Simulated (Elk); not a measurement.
Write the native input for Elk 11.2.3 (patched build) that does the following.

```
Task                : band structure
Functional          : PBEsol
Potentials or basis : APW+lo
rgkmax              : 8
k mesh              : 9 × 9 × 9
Occupations         : fermi-dirac, width 0.05 eV
Spin                : no spin polarisation
Band path           : G-X-W-K-G-L-U-W-L-K
tasks               : [0, 21]
Muffin-tin radii    : Pb 2.8 bohr
gmaxvr              : 14
lmaxapw             : 9
lmaxo               : 8
nrmtscf             : 1.5
nempty              : 8
epspot              : 1e-06
epsengy             : 1e-05
maxscl              : 120
tforce              : yes
```

Pb:

```
Pb
1.0
     0.00000    2.47502    2.47502
     2.47502    0.00000    2.47502
     2.47502    2.47502    0.00000
Pb
1
Direct
  0.00000 0.00000 0.00000
```

One way to write it, as run:

elk.in

```
tasks
  0
  21

xctype
  22

rgkmax
  8.0

gmaxvr
  14.0

lmaxapw
  9

lmaxo
  8

nrmtscf
  1.5

nempty
  8

epspot
  1e-06

epsengy
  1e-05

maxscl
  120

stype
  3

swidth
  0.001837466

tforce
  .true.

plot1d
  10 80
  0.0 0.0 0.0
  0.5 0.0 0.5
  0.5 0.25 0.75
  0.375 0.375 0.75
  0.0 0.0 0.0
  0.5 0.5 0.5
  0.625 0.25 0.625
  0.5 0.25 0.75
  0.5 0.5 0.5
  0.375 0.375 0.75

sppath
  './'

avec
  0.00000000000 4.67710995297 4.67710995297
  4.67710995297 0.00000000000 4.67710995297
  4.67710995297 4.67710995297 0.00000000000

atoms
  1
  'Pb.in'
  1
  0.0000000000 0.0000000000 0.0000000000   0.000 0.000 0.000

ngridk
  9 9 9
```

Pb.in

```
 'Pb'                                       : spsymb
 'lead'                                     : spname
  -82.0000                                  : spzn
   377702.4943                              : spmass
  0.220863E-06    2.8000    53.2955    700    : rminsp, rmt, rmaxsp, nrmt
  24                                        : nstsp
   1   0   1   2.00000  T                   : nsp, lsp, ksp, occsp, spcore
   2   0   1   2.00000  T
   2   1   1   2.00000  T
   2   1   2   4.00000  T
   3   0   1   2.00000  T
   3   1   1   2.00000  T
   3   1   2   4.00000  T
   3   2   2   4.00000  T
   3   2   3   6.00000  T
   4   0   1   2.00000  T
   4   1   1   2.00000  T
   4   1   2   4.00000  T
   4   2   2   4.00000  T
   4   2   3   6.00000  T
   4   3   3   6.00000  T
   4   3   4   8.00000  T
   5   0   1   2.00000  T
   5   1   1   2.00000  T
   5   1   2   4.00000  T
   5   2   2   4.00000  F
   5   2   3   6.00000  F
   6   0   1   2.00000  F
   6   1   1   1.00000  F
   6   1   2   1.00000  F
   1                                        : apword
    0.1500   0  F                           : apwe0, apwdm, apwve
   0                                        : nlx
   5                                        : nlorb
   0   2                                    : lorbl, lorbord
    0.1500   0  F                           : lorbe0, lorbdm, lorbve
    0.1500   1  F
   1   2                                    : lorbl, lorbord
    0.1500   0  F                           : lorbe0, lorbdm, lorbve
    0.1500   1  F
   2   2                                    : lorbl, lorbord
    0.1500   0  F                           : lorbe0, lorbdm, lorbve
    0.1500   1  F
   2   2                                    : lorbl, lorbord
    0.1500   0  F                           : lorbe0, lorbdm, lorbve
   -0.7322   0  T
   0   2                                    : lorbl, lorbord
    0.1500   0  F                           : lorbe0, lorbdm, lorbve
   -0.4439   0  T
```

Potentials or basis: APW+lo.

Launch:

```sh
$ OMP_NUM_THREADS=2 elk
```

Results of the run:

```yaml
Band_gap_along_the_path: none (metal or under the smearing width)
Density_of_states_at_the_Fermi_level: 0.39 states/eV per cell
```

Caveat: spin-orbit coupling is left out, which moves the levels of the heavy elements; some core charge leaks from the spheres.

It took 7.6 s on 2 threads of Arm Neoverse V1 (shared host), peak memory 0.08 GiB.
